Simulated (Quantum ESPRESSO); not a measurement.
Input of a Quantum ESPRESSO 7.5 run:

The input pw.in:

```
&CONTROL
  calculation = 'scf'
  prefix = 'pwscf'
  outdir = './tmp'
  pseudo_dir = './pseudo'
  tprnfor = .true.
  disk_io = 'low'
/
&SYSTEM
  ibrav = 0
  celldm(1) = 8
  nat = 3
  ntyp = 2
  ecutwfc = 70
  nbnd = 17
  input_dft = 'pbe0'
  occupations = 'fixed'
  nqx1 = 5
  nqx2 = 5
  nqx3 = 3
  ecutfock = 140
/
&ELECTRONS
  conv_thr = 1d-07
  electron_maxstep = 120
  mixing_beta = 0.5
  adaptive_thr = .true.
/
ATOMIC_SPECIES
Sn   118.7100 Sn_ONCV_PBE-1.2.upf
S     32.0600 S_ONCV_PBE-1.2.upf
CELL_PARAMETERS alat
  0.8595891709391   0.0000000000000   0.0000000000000
 -0.4297945854696   0.7444260588580   0.0000000000000
  0.0000000000000   0.0000000000000   1.3861141124130
ATOMIC_POSITIONS crystal
Sn     0.0000000000    0.0000000000    0.0000000000
S      0.6666666667    0.3333333333    0.7500000000
S      0.3333333333    0.6666666667    0.2500000000
K_POINTS automatic
5 5 3 0 0 0
```

Contents of pp_density.in:

```
&INPUTPP
  prefix = 'pwscf'
  outdir = './tmp'
  filplot = 'density.dat'
  plot_num = 0
/
&PLOT
  nfile = 1
  filepp(1) = 'density.dat'
  iflag = 3
  output_format = 6
  fileout = 'density.cube'
/
```

The input pp_potential.in:

```
&INPUTPP
  prefix = 'pwscf'
  outdir = './tmp'
  filplot = 'potential.dat'
  plot_num = 11
/
&PLOT
  nfile = 1
  filepp(1) = 'potential.dat'
  iflag = 3
  output_format = 6
  fileout = 'potential.cube'
/
```

pp_elf.in

```
&INPUTPP
  prefix = 'pwscf'
  outdir = './tmp'
  filplot = 'elf.dat'
  plot_num = 8
/
&PLOT
  nfile = 1
  filepp(1) = 'elf.dat'
  iflag = 3
  output_format = 6
  fileout = 'elf.cube'
/
```

Potentials or basis: SG15 PBE 1.2.

The run is started by

```console
$ OMP_NUM_THREADS=1 mpirun -n 2 pw.x -nk 2 -in pw.in > pw.out
$ OMP_NUM_THREADS=1 mpirun -n 1 pp.x -in pp_density.in > pp_density.out
$ OMP_NUM_THREADS=1 mpirun -n 1 pp.x -in pp_potential.in > pp_potential.out
$ OMP_NUM_THREADS=1 mpirun -n 1 pp.x -in pp_elf.in > pp_elf.out
```

(1) Predict the band gap on the k mesh.

Answers

(1) 2.98 eV, indirect (least direct gap 3.43 eV).

Caveat: spin-orbit coupling is left out, which moves the levels of the heavy elements; an odd mesh through Γ misses points on the zone boundary, where band edges often lie.

The PBE0 single point behind this (3 atoms in its input) took 9.2 min of wall time on 2 MPI ranks of Arm Neoverse V1. The host was shared with other jobs.
